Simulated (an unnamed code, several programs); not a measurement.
LiCoO₂ (P6_3mc) from a database of computed structures, relaxed with r2SCAN in the unnamed code (plane waves, PAW): the symmetry is P6_3mc (No. 186, hexagonal); a = 2.797 Å, c = 9.463 Å in the conventional setting, 8.01 Å³ an atom. Li is surrounded by 6 O at 2.05–2.15 Å; Co is surrounded by 6 O at 1.91 Å; O is surrounded by 3 Co at 1.91 Å and 3 Li at 2.05 Å; O is surrounded by 3 Co at 1.91 Å and 3 Li at 2.15 Å. The cell was then scaled with its shape and fractional coordinates held, which makes it stiffer than a relaxed compression. (Simulation; spin polarisation is off.)

```csv
V (Å³/atom),E (meV/atom)
7.533,22.10
8.014,0.00
8.254,4.66
8.494,17.73
```

**Question.** Pass a cubic E = c₀ + c₁u + c₂u² + c₃u³, with u = V − 8.074 Å³, through these points.

**Answer.** c₀ = 0.29, c₁ = +9.929, c₂ = 82.922, c₃ = -18.3684 (meV and Å³).

**Question.** Where is the minimum, and what bulk modulus follows?

**Answer.** dE/du = 0 at u = -0.059, so V₀ = 8.02 Å³. B = V₀ d²E/dV² = 8.02 × (2c₂ + 6c₃u) = 8.02 × 172.317 = 1381 meV/Å³, and 1 meV/Å³ is 0.16022 GPa: 221 GPa. A third-order Birch-Murnaghan fit to all five points gives 8.01 Å³ and 219 GPa.

**Question.** Predict the energy and the pressure at the withheld volume, 7.773 Å³.

**Answer.** With u = -0.301: E ≈ 5.32 meV and P = −dE/dV ≈ +7.21 GPa. The run gives 5.23 meV and, from its stress, +7.15 GPa.

Run times: 5 of the runs behind this (r2SCAN single point; inputs of 8 atoms) took 8.2 to 8.8 s of wall time each (median 8.5 s), on 2 threads of Arm Neoverse V1. Launch command: `dft run input.yaml --threads 2 --pin off --max-ram 3686MiB --backend cpu --events-out ev --progress --plain --runs-dir out`. The hosts were shared, so the times are rough. The unnamed code was a development build.
